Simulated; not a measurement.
Level of theory: DFT PBE, scalar-relativistic, plane waves, PAW. All cells share a 420 eV cutoff and Γ-centred k meshes spaced at most about 0.3 Å⁻¹ (about 0.25 or finer for metals, 2π included). No spin polarisation.

Each guess is relaxed in cell and atoms at zero pressure, on a coarse mesh first where it starts far from rest and then on a converged one. The steps can't lower the symmetry of the start, but it can rise. Energies are static (0 K, no zero-point motion).

This guess for SnSb2Te4 isn't its lowest structure:

```
CELL_PARAMETERS angstrom
6.08956 0.00000 0.00000
0.00000 6.08956 0.00000
0.00000 0.00000 7.02479
ATOMIC_POSITIONS crystal
Sn 0.00000 0.00000 0.01027
Sb 0.00000 0.00000 0.48664
Sb 0.50000 0.50000 0.24073
Te 0.71926 0.71926 0.69838
Te 0.28074 0.28074 0.69838
Te 0.28074 0.71926 0.69838
Te 0.71926 0.28074 0.69838
```

Problem. Where does the relaxation end?

Solution. P4mm at 37.2 Å³/atom → P4mm at 55.5 Å³/atom. Conventional cell: a = 7.562 Å, c = 6.797 Å. Sn has 1 Sb at 3.04 Å, 4 Te at 3.14 Å and 1 Sb at 3.76 Å; around Sb on its first site lie 4 Te at 3.01 Å, 1 Sn at 3.04 Å and 1 Sn at 3.76 Å; around Sb on its second site lie 4 Te at 2.93 Å; around Te lie 2 Sb at 2.93–3.01 Å, 1 Sn at 3.14 Å and 4 Te at 3.78–3.79 Å.

```yaml
crystal:
  lattice:
    - [7.56234, 0.00000, 0.00000]
    - [0.00000, 7.56234, 0.00000]
    - [0.00000, 0.00000, 6.79701]
  atoms:
    - { symbol: Sn, position: [0.00000, 0.00000, 0.91102] }
    - { symbol: Sb, position: [0.00000, 0.00000, 0.46353] }
    - { symbol: Sb, position: [0.50000, 0.50000, 0.48978] }
    - { symbol: Te, position: [0.75032, 0.75032, 0.66670] }
    - { symbol: Te, position: [0.24968, 0.24968, 0.66670] }
    - { symbol: Te, position: [0.24968, 0.75032, 0.66670] }
    - { symbol: Te, position: [0.75032, 0.24968, 0.66670] }
```

Problem. How far does this end lie above the lowest form of SnSb2Te4 relaxed in the same way, and what is that form?

Solution. It lies 0.44 eV/atom above the lowest of the 4 forms computed, a structure that the Crystallography Open Database (COD) lists. Space group R-3m (No. 166), trigonal, a = 4.389 Å, c = 42.562 Å. Sn is surrounded by 6 Te at 3.18 Å; Sb is surrounded by 3 Te at 3.03 Å and 3 Te at 3.22 Å; Te on its first site is surrounded by 3 Sb at 3.03 Å; Te on its second site is surrounded by 3 Sn at 3.18 Å and 3 Sb at 3.22 Å. That form has 33.8 Å³/atom and a gap of 0.29 eV on its mesh; the guess's end has none. The shortest distance is 2.93 Å (Sb–Te) in the guess's end and 3.03 Å (Sb–Te) in the lowest form.

Weakly bound directions are ill-defined at this level, which has no dispersion term (R-3m, P4mm), and this can change margins and order among such cells. These runs have no spin–orbit coupling, which can matter for Sb and Te. Kohn–Sham gaps at this level usually fall short of measured ones. The missing spin–orbit coupling can work the other way here. The zero gap of P4mm may come from the functional, which often closes small gaps. Some structure types and database cells were kept out of the candidates from the start, so a known form may be missing.
